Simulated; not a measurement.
# KP: the band gap up the ladder of functionals

An exercise on one series of results from a longer session: the logs are not shown, and one member is left open.

The runs shown are made with an electronic-structure code. PAW datasets, plane waves. Calculated at 0 K for a non-magnetic cell.

## The structure to begin with

The cell was relaxed beforehand with r2SCAN.

It is orthorhombic, P2_12_12_1 (No. 19); conventional cell a = 6.031 Å, b = 6.533 Å, c = 11.337 Å, 27.92 Å³ an atom. Near K stand 6 P at 3.22–3.61 Å and 2 K at 3.43–3.69 Å; near K stand 5 P at 3.19–3.31 Å and 1 K at 3.43 Å; near P stand 2 P at 2.25–2.27 Å and 4 K at 3.22–3.31 Å; near P stand 2 P at 2.25–2.27 Å and 5 K at 3.19–3.30 Å.

As a file:

```cif
data_structure
_symmetry_space_group_name_H-M 'P2_12_12_1'
_symmetry_Int_Tables_number 19
_cell_length_a 6.0310
_cell_length_b 6.5327
_cell_length_c 11.3371
_cell_angle_alpha 90.000
_cell_angle_beta 90.000
_cell_angle_gamma 90.000
_cell_volume 446.67
loop_
_atom_site_label
_atom_site_type_symbol
_atom_site_symmetry_multiplicity
_atom_site_Wyckoff_symbol
_atom_site_fract_x
_atom_site_fract_y
_atom_site_fract_z
_atom_site_occupancy
K1 K 4 a 0.40052 0.38235 0.91551 1
K2 K 4 a 0.66828 0.65022 0.21875 1
P1 P 4 a 0.16907 0.68703 0.10158 1
P2 P 4 a 0.90783 0.58118 0.97117 1
```

The first run:

File input.yaml:

```yaml
crystal:
  lattice:
    - [6.0310453955, 0.0, 0.0]
    - [0.0, 6.5327365242, 0.0]
    - [0.0, 0.0, 11.33705369]
  atoms:
    - { symbol: K, position: [0.4005196131, 0.3823513309, 0.9155103129] }
    - { symbol: K, position: [0.9005196131, 0.1176486691, 0.0844896871] }
    - { symbol: K, position: [0.5994803869, 0.8823513309, 0.5844896871] }
    - { symbol: K, position: [0.0994803869, 0.6176486691, 0.4155103129] }
    - { symbol: K, position: [0.6682754065, 0.6502240655, 0.2187533939] }
    - { symbol: K, position: [0.1682754065, 0.8497759345, 0.7812466061] }
    - { symbol: K, position: [0.3317245935, 0.1502240655, 0.2812466061] }
    - { symbol: K, position: [0.8317245935, 0.3497759345, 0.7187533939] }
    - { symbol: P, position: [0.1690698589, 0.6870269472, 0.1015788333] }
    - { symbol: P, position: [0.6690698589, 0.8129730528, 0.8984211667] }
    - { symbol: P, position: [0.8309301411, 0.1870269472, 0.3984211667] }
    - { symbol: P, position: [0.3309301411, 0.3129730528, 0.6015788333] }
    - { symbol: P, position: [0.907831203, 0.5811781456, 0.9711701626] }
    - { symbol: P, position: [0.407831203, 0.9188218544, 0.0288298374] }
    - { symbol: P, position: [0.092168797, 0.0811781456, 0.5288298374] }
    - { symbol: P, position: [0.592168797, 0.4188218544, 0.4711701626] }
kpoints:
  mp_grid: { grid: [4, 4, 2] }
  band_path:
    path:
      - [[0.0, 0.0, 0.0], [0.5, 1.474597785944e-18, -4.969623876792e-34], [0.5, 0.5, -1.037618180475e-34], [8.052297535966e-35, 0.5, 3.932005696317e-34], [0.0, 0.0, 0.0], [2.842944354833e-52, 1.490973367214e-51, 0.5], [0.5, 1.474597785944e-18, 0.5], [0.5, 0.5, 0.5], [1.02477089085e-34, 0.5, 0.5], [2.842944354833e-52, 1.490973367214e-51, 0.5]]
      - [[0.5, 1.474597785944e-18, -4.969623876792e-34], [0.5, 1.474597785944e-18, 0.5]]
      - [[8.052297535966e-35, 0.5, 3.932005696317e-34], [1.02477089085e-34, 0.5, 0.5]]
      - [[0.5, 0.5, -1.037618180475e-34], [0.5, 0.5, 0.5]]
    npoints: 10
hamiltonian:
  xc: pbe
scf:
  occupations: { method: fermi_dirac, width: 0.02 }
  n_extra_bands: 8
output:
  forces: true
  stress: true
  eigenvalues: true
  write_density: true
  write_potential: true
  elf: true
  volumetric_format: npy
```

Among the steps run: PBE band path; r2SCAN; HSE06; PBE0.

One table of the session follows, with a row left open; its other results are not shown here.

```
 level  gap (eV)
   PBE      1.09
r2SCAN      1.36
 HSE06         ?
  PBE0      2.45
```

Q: Estimate the row for HSE06 from the others.

**Answer.** gap (eV): 1.77. In the column «gap (eV)» it lies between r2SCAN (1.36) and PBE0 (2.45).

Meshes: PBE 4×4×2, r2SCAN 4×4×2, HSE06 4×2×2, PBE0 4×2×2

The gap runs from 1.09 eV (PBE) to 2.45 eV (PBE0). Against HSE06, PBE is short by 0.68 eV, at 62 % of it, and r2SCAN 77 %. PBE0 lies 0.68 eV above HSE06, which differs from it by screening the long-range exchange.

Limits of these values: Warnings in the runs' records: stress scf threshold loose, stress exchange threshold loose.

Wall times with 16 atoms in the input: r2SCAN single point, 7.5 s; PBE band structure, 7.7 s; HSE06 single point, 57 s; PBE0 single point, 87 s. They ran on one NVIDIA H100 GPU, with 2 threads of AMD EPYC 7R13 (Zen 3). Each time covers all that its run computed. The hosts were shared, and the program was a development build.
